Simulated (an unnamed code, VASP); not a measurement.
This is a calculation of Pb for the unnamed code.

File input.yaml:

```yaml
crystal:
  lattice:
    - [0.0, 2.47502, 2.47502]
    - [2.47502, 0.0, 2.47502]
    - [2.47502, 2.47502, 0.0]
  atoms:
    - { symbol: Pb, position: [0.0, 0.0, 0.0] }
kpoints:
  mp_grid: { grid: [9, 9, 9] }
scf:
  occupations: { method: fermi_dirac, width: 0.05 }
hamiltonian:
  xc: blyp
  dispersion: d4
  pseudopotentials: { kind: all_electron, lapw: { basis_error: 0.001 } }
output:
  forces: true
  stress: true
relax:
  f_tol: 0.01
  max_steps: 60
  cell: {}
```

Potentials or basis: all-electron LAPW, scalar-relativistic.

Run with:

```console
$ dft run input.yaml --threads 1 --pin off --max-ram 3072MiB --backend cpu --events-out ev --progress --plain --runs-dir out
```

Question: Translate it to VASP 6.6.1. Potentials there: VASP PAW PBE potentials, release 64 (Pb_d).

Answer: As run (the cutoff follows the program's own potentials):

The input INCAR:

```
SYSTEM = Pb
AGGAC = 1.0
AGGAX = 1.0
ALDAC = 0.0
ALDAX = 1.0
ALGO = Normal
EDIFF = 1E-6
EDIFFG = -0.01
ENCUT = 600
GGA = B5
IBRION = 2
ISIF = 3
ISMEAR = -1
IVDW = 13
LASPH = .True.
LCHARG = .False.
LREAL = .False.
LWAVE = .False.
NELM = 100
NSW = 80
PREC = Accurate
SIGMA = 0.05
VDW_A1 = 0.44488865
VDW_A2 = 4.0933009
VDW_S6 = 1.0
VDW_S8 = 2.34076671
```

File KPOINTS:

```
k-points
0
Gamma
  9 9 9
  0 0 0
```

POSCAR

```
Pb
1.0
    0.0000000000      2.4750200000      2.4750200000
    2.4750200000      0.0000000000      2.4750200000
    2.4750200000      2.4750200000      0.0000000000
Pb
1
Direct
    0.0000000000      0.0000000000      0.0000000000
```

Potentials or basis: VASP PAW PBE potentials, release 64 (Pb_d).

Launch:

```console
$ cat potpaw_PBE.64/Pb_d/POTCAR > POTCAR
$ mpirun -np 1 vasp_std > vasp.out
```

Both were run:

|  | VASP | unnamed code | unnamed code less VASP |
| --- | --- | --- | --- |
| relaxed volume (Å³/atom) | 31.65 | 31.58 | -0.079 |
| relaxed cell length with the largest relative difference (Å) | 3.551 | 3.548 | -0.0029 |
| energy change over the relaxation (meV/atom) | -8 | -7 | +1.3 |

The unnamed code ran all-electron here, so the differences hold the error of VASP's frozen core and of both bases.

Caveats: the PAW data sets were made with another functional, which shifts forces and pressure a little (VASP); pairwise dispersion overbinds metals, which lowers pressure and volume (VASP). The runs have no spin-orbit coupling, so splittings on Pb are missing. Zero-point motion and thermal expansion aren't in these numbers.

Cost of the runs:

|  | unnamed code | VASP |
| --- | --- | --- |
| wall time | 6.7 s | not given |
| run on | 1 thread | 1 core |
| processor | Intel Xeon Platinum 8375C (Ice Lake) | AMD EPYC 7571 |
| launch command | `dft run input.yaml --threads 1 --pin off --max-ram 3072MiB --backend cpu --events-out ev --progress --plain --runs-dir out` | `mpirun -np 1 vasp_std > vasp.out` |

Each run was timed once on a shared host, so it is rough. The unnamed code's time covers its whole relaxation, of 3 steps. The unnamed code was a development build. These times show the scale of the cost.
